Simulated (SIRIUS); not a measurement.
Wanted: the native input for a SIRIUS 7.10.0 run.

| Item | Value |
| --- | --- |
| Task | single point |
| Functional | PBEsol |
| Potentials or basis | PseudoDojo 0.4.1 PBEsol standard (scalar relativistic) |
| Cutoff | 1127 eV |
| Density cutoff | 4507 eV |
| k mesh | 7 × 7 × 5 |
| Occupations | fermi-dirac, width 0.05 eV |
| Spin | no spin polarisation |
| Libxc names | ["XC_GGA_X_PBE_SOL", "XC_GGA_C_PBE_SOL"] |
| Energy tol | 1e-08 Ha |
| Density tol | 1e-06 |
| Mixer | anderson |
| Mixing beta | 0.7 |
| Max scf | 100 |
| Radial cutoff for the potentials' integrals | 6.5 bohr |

The system is TePd.

```
Te Pd
1.0
     4.15210    0.00000    0.00000
    -2.07605    3.59582    0.00000
     0.00000    0.00000    5.67190
Te Pd
2 2
Direct
  0.66667 0.33333 0.75000
  0.33333 0.66667 0.25000
  0.00000 0.00000 0.50000
  0.00000 0.00000 0.00000
```

These files were run (other wordings do the same):

sirius.json

```json
{
  "control": {
    "processing_unit": "cpu",
    "verbosity": 2,
    "num_bands_to_print": 46,
    "print_forces": true,
    "print_stress": true
  },
  "parameters": {
    "electronic_structure_method": "pseudopotential",
    "xc_functionals": ["XC_GGA_X_PBE_SOL", "XC_GGA_C_PBE_SOL"],
    "gk_cutoff": 9.1,
    "pw_cutoff": 18.2,
    "ngridk": [7, 7, 5],
    "shiftk": [0, 0, 0],
    "smearing": "fermi_dirac",
    "smearing_width": 0.0018374661,
    "num_bands": 46,
    "num_mag_dims": 0,
    "num_dft_iter": 100,
    "energy_tol": 1e-08,
    "density_tol": 1e-06
  },
  "iterative_solver": {
    "type": "davidson",
    "min_tolerance": 1e-09,
    "tolerance_scale": [0.1, 0.25]
  },
  "mixer": {
    "type": "anderson",
    "beta": 0.7,
    "max_history": 8
  },
  "settings": {
    "tol_ne": 1e-10,
    "pseudo_grid_cutoff": 6.5
  },
  "unit_cell": {
    "lattice_vectors": [
      [1.0, 0.0, 0.0],
      [-0.5, 0.866025403796, 0.0],
      [0.0, 0.0, 1.366031646637]
    ],
    "lattice_vectors_scale": 7.8463318421,
    "atom_coordinate_units": "lattice",
    "atom_types": ["Te", "Pd"],
    "atom_files": {
      "Pd": "Pd.json",
      "Te": "Te.json"
    },
    "atoms": {
      "Te": [
        [0.6666666667, 0.3333333333, 0.75],
        [0.3333333333, 0.6666666667, 0.25]
      ],
      "Pd": [
        [0.0, 0.0, 0.5],
        [0.0, 0.0, 0.0]
      ]
    }
  }
}
```

Potentials or basis: PseudoDojo 0.4.1 PBEsol standard (scalar relativistic).

Command:

```console
$ upf_to_json Pd.upf
$ upf_to_json Te.upf
$ OMP_NUM_THREADS=1 sirius.scf --input=sirius.json --output=out.json --task=0
```

It gave:

```yaml
Pressure: -0.3 GPa
Band_gap_on_the_k_mesh: none (metal or under the smearing width)
```

Caveat: this set's palladium file may shift the pressure by some GPa.

Run time: 4.8 min on 1 thread of Arm Neoverse V1, with other jobs on the host, peak memory 0.69 GiB.
